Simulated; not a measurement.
Mg3Si:

```
Si Mg
1.0
     3.12725    0.00000    0.00000
     0.00000    4.93519    0.00000
     0.00000    0.00000    5.19634
Si Mg
1 3
Cartesian
  1.5636 0.0000 0.8541
  1.5636 2.4676 4.3721
  0.0000 2.4676 1.6965
  0.0000 0.0000 3.4700
```

The cell comes from a database or a generator and needn't be the stable form of this composition.

Below is the output of the program for this cell. Logs are shortened: lines on timing, memory, paths and dates and some standing lists are left out, and cuts for length are marked.

```text
Warning: RAYON_NUM_THREADS=2 ignored (pool sized by the plan → 2); use --threads N
Engine: dft, aarch64-unknown-linux-gnu
Pseudopotentials: kind: paw
Pseudopotential: Si, paw, valence charge 4, recommended cutoff 420 eV (normal), Si.paw
Pseudopotential: Mg, paw, valence charge 10, recommended cutoff 420 eV (normal), Mg.paw
Functional definition: PBEsol
  exchange = pbesol_x
  correlation = pbesol_c
Crystal: 4 atoms, lattice volume = 80.198 Å³
Basis set: ecut = 420 eV, 1571 PW (Γ), exchange–correlation on 48×72×72 points (8 copies of the dense FFT grid, shifted against one another)
Bands: 21, of which v1, the nominal top of the filled ones, is band 17 counted from 1 (16 counted from 0)
Symmetry: 4 space group operations
Space group: Pmm2 (ITA 25), of the structure as read, at distance tolerance 4.3e-5 Å
k-points: 60 of 270 (time reversal used)
Non-local potential: Si, projectors of the file, l = 0: 2, l = 1: 2, l = 2: 2
Non-local potential: Mg, projectors of the file, l = 0: 3, l = 1: 2, l = 2: 1
PAW form: soft (Blöchl's): semilocal exchange-correlation on the pseudo side does not see the compensation charge
PAW frozen core: Si, regenerated for the run's functional, and the local potential with it (the file was generated under x = pbe(κ = 0.804, μ = 0.2195149727645171), c = pbe(β = 0.06672455060314922))
PAW frozen core: Mg, regenerated for the run's functional, and the local potential with it (the file was generated under x = pbe(κ = 0.804, μ = 0.2195149727645171), c = pbe(β = 0.06672455060314922))
PAW one-centre angular grid: Si, 110 points (default); XC on 64 Gauss nodes
PAW one-centre angular grid: Mg, 110 points (default); XC on 64 Gauss nodes
Initial density: superposition of atomic densities (neutral atoms: chi_scale 0, normalization atom), corrected by the library's trained network
Initial wavefunctions: pseudopotential atomic-orbital guess
Functional: x = pbesol(κ = 0.804, μ = 0.12345679012345678), c = pbesol(β = 0.046)
SCF iter   1: F=—  HF=-6357.312066 eV  |F-HF|=—  |Δ(HF+E_count)|=         —  Δρ=2.04e-3  dr2=3.77e-3  ethr=1.77e-3  ⟨swp⟩=5.8  Hψ=5906  notcnv=0
preconditioner: auto → Kerker (q_TF=auto, 2.365 Å⁻¹)  [metal: Δε(μ)=0.009 eV  Ē_g=5.984 eV  σ=0.050 eV  W_gap=0.04  n_scr=14 (ndim 8)  ℏωp=13.1 eV  f_vac=0.000  D(μ)=2.12/eV (n_scr^D=10)]
SCF iter   2: F=—  HF=-6357.309647 eV  |F-HF|=—  |Δ(HF+E_count)|=   2.42e-3  Δρ=9.62e-4  dr2=1.09e-3  ethr=1.11e-5  ⟨swp⟩=2.6  Hψ=2751  notcnv=0
SCF iter   3: F=—  HF=-6357.309341 eV  |F-HF|=—  |Δ(HF+E_count)|=   3.06e-4  Δρ=2.59e-4  dr2=1.33e-4  ethr=3.21e-6  ⟨swp⟩=2.0  Hψ=2136  notcnv=0
[... 93 lines left out ...]
--- Per-component energies (eV) ---
  E_band       = -1016.923649
  E_kinetic    = 264.892973
  E_local      = -4912.579405  (includes V_loc(G=0)·N_el)
  E_nonlocal   = 314.515014
  E_hartree    = 1777.558000
  E_xc         = -140.062565
  E_vxc        = -157.529898  (∫ρ·V_xc dr)
  E_paw        = -1341.546007  (= ΣΔE_a)
  E_vpaw       = -81.338439  (= ΣTr[D̂ρ^β])
  E_aug_tail   = 0.000005  (compensation charges beyond the density's cutoff)
  E_ewald      = -2320.343821
  E_core_change = 0.208147  (= ΣΔE_core)
  E_smearing   = -0.008187  (= −TS)
  E_closure    = -0.000000  (closes the sum)
  Σ components = -6357.365845   (vs F -6357.365845, Δ=0.00e0)
--- Forces (eV/Å), atoms counted from 1 ---
  atom   1  Si     0.00000000     0.00000000    -0.00120884
  atom   2  Mg    -0.00000000     0.00000000    -0.00662661
  atom   3  Mg     0.00000000     0.00000000     0.00854790
  atom   4  Mg    -0.00000000     0.00000000    -0.00071165
  max |Σ_I F_I| component: 8.09e-7 eV/Å
--- Stress (GPa, compression-positive) ---
       -0.015408       0.000000       0.000000
        0.000000      -0.004270       0.000000
        0.000000       0.000000       0.046235
  P = ⅓ Tr σ = 0.0089 GPa (0.089 kbar)
--- Band table (eV; the first three rows and the last of 60) ---
  k-point 0: bands = ["-68.6106", "-68.6058", "-68.3579", "-35.5646", "-35.5528", "-35.5444", "-35.5417", "-35.5366", "-35.5335", "-35.3016", "-35.3002", "-35.2780", "-2.6705", "2.6506", "3.3167", "3.7464", "5.0064", "8.5327", "9.2532", "9.6178", "9.9052"]
  k-point 1: bands = ["-68.6106", "-68.6058", "-68.3579", "-35.5645", "-35.5523", "-35.5443", "-35.5418", "-35.5365", "-35.5335", "-35.3016", "-35.3009", "-35.2780", "-2.5500", "1.5180", "3.8799", "4.1572", "5.7803", "7.3636", "8.0300", "11.2218", "11.5690"]
  k-point 2: bands = ["-68.6106", "-68.6058", "-68.3579", "-35.5644", "-35.5516", "-35.5440", "-35.5419", "-35.5365", "-35.5336", "-35.3020", "-35.3016", "-35.2781", "-2.3077", "0.5705", "4.1716", "4.8035", "6.1544", "6.3496", "8.6215", "11.2286", "12.6015"]
  k-point 59: bands = ["-68.6072", "-68.6029", "-68.3547", "-35.5782", "-35.5765", "-35.5594", "-35.5498", "-35.5405", "-35.5354", "-35.3194", "-35.2982", "-35.2974", "1.0895", "3.6841", "4.3289", "4.7314", "5.6071", "6.8486", "7.2980", "7.7782", "11.3203"]
--- Relaxed structure (7 steps of the walk, 7 accepted, 1 SCFs on fresh bases) ---
  F+E_penalty+E_count = -6357.36584498 eV   max|allowed force component| = 8.548e-3 eV/Å   (the final SCF, on the basis selected at the relaxed cell)
  cell:  # Å, volume = 77.8820 Å³
    - [2.932463424518234, 0.0, 0.0]
    - [0.0, 4.9793142033810645, 0.0]
    - [0.0, 0.0, 5.333775204688158]
  atoms:
    - { symbol: Si, position: [0.5, 0.0, 0.16123037469079304] }
    - { symbol: Mg, position: [0.5, 0.5, 0.8458103692650294] }
    - { symbol: Mg, position: [0.0, 0.5, 0.33101619226846646] }
    - { symbol: Mg, position: [0.0, 0.0, 0.6619430637757112] }
```

Question: What input gives this log?

Answer: Relaxation of cell and atoms with PBEsol, no spin polarisation. The files as run (others can give the same):

input.yaml
```yaml
crystal:
  lattice:
    - [3.127251, 0.0, 0.0]
    - [0.0, 4.935192, 0.0]
    - [0.0, 0.0, 5.196337]
  atoms:
    - { symbol: Si, position: [0.5, 0.0, 0.164367] }
    - { symbol: Mg, position: [0.5, 0.5, 0.841382] }
    - { symbol: Mg, position: [0.0, 0.5, 0.326476] }
    - { symbol: Mg, position: [0.0, 0.0, 0.667775] }
hamiltonian:
  xc: pbesol
  pseudopotentials: { kind: paw }
kpoints:
  mp_grid: { grid: [9, 6, 5] }
scf:
  occupations: { method: fermi_dirac, width: 0.05 }
output:
  forces: true
  stress: true
  eigenvalues: true
  write_density: true
  write_potential: true
  elf: true
  volumetric_format: npy
relax:
  f_tol: 0.01
  max_steps: 40
  cell: { stress_tol: 0.05 }
```

Potentials or basis: built-in PAW.
The run is started by
```bash
$ dft run input.yaml --threads 2 --pin off --max-ram 5632MiB --backend cpu --events-out ev --progress --plain --runs-dir out
```

Caveat: the plane-wave basis is chosen anew once the cell has moved, so the energies of steps on either side of that aren't comparable; the PAW data sets come from PBE, with cores solved anew for the run's functional, which leaves a small shift of forces and pressure.

Run time: the PBEsol cell relaxation behind this (4 atoms in its input) took 49 s of wall time on 2 threads of Arm Neoverse V1, with a peak memory of 0.42 GiB. The host was shared, so the time is rough. The program was a development build.
